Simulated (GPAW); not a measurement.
A run of GPAW 26.7.0:

File run.py:

```python
from ase import Atoms
from ase.calculators.mixing import SumCalculator
from ase.filters import FrechetCellFilter
from ase.io import write
from ase.optimize import BFGS
from dftd3.ase import DFTD3
from gpaw import GPAW, PW, setup_paths

setup_paths.insert(0, '.')

atoms = Atoms(['Sn', 'Ti', 'Ti', 'Ti'],
              cell=[[4.15692889, 0.0, 0.0],
                    [0.0, 4.15692889, 0.0],
                    [0.0, 0.0, 4.15692889]],
              scaled_positions=[[0.0, 0.0, 0.0],
                                [0.0, 0.5, 0.5],
                                [0.5, 0.0, 0.5],
                                [0.5, 0.5, 0.0]],
              pbc=True)

calc = GPAW(mode=PW(600),
            xc='PBEsol',
            kpts={'size': (7, 7, 7), 'gamma': True},
            occupations={'name': 'fermi-dirac', 'width': 0.05},
            nbands=44,
            convergence={'density': 1e-05, 'forces': 0.0001},
            maxiter=150,
            txt='gpaw.txt')
atoms.calc = SumCalculator([calc, DFTD3(method='pbesol', damping='d3zero')])
opt = BFGS(FrechetCellFilter(atoms), trajectory='relax.traj', logfile='-')
done = opt.run(fmax=0.02, steps=60)
calc.write('gs.gpw')
write('result.traj', atoms)
print('Converged:', done)
print('Cell:', atoms.cell.cellpar().round(4))
print('Volume:', round(atoms.get_volume(), 4))
print(atoms.get_scaled_positions().round(5))
```

Potentials or basis: PAW data sets generated in the run's folder for this functional, pw.

Launch:

```console
$ gpaw-setup -f PBEsol Sn Ti
$ OMP_NUM_THREADS=1 python run.py
```

Hardware: 1 thread of Arm Neoverse V1, with other jobs on the host.

Problem. How long does it take, and how much memory?

Solution. Run time: 2.5 min on 1 thread of Arm Neoverse V1 (shared host), peak memory 0.25 GiB. Counts: scf iterations 40, plane waves 2417, bands 44, k points 20, ion steps 4.
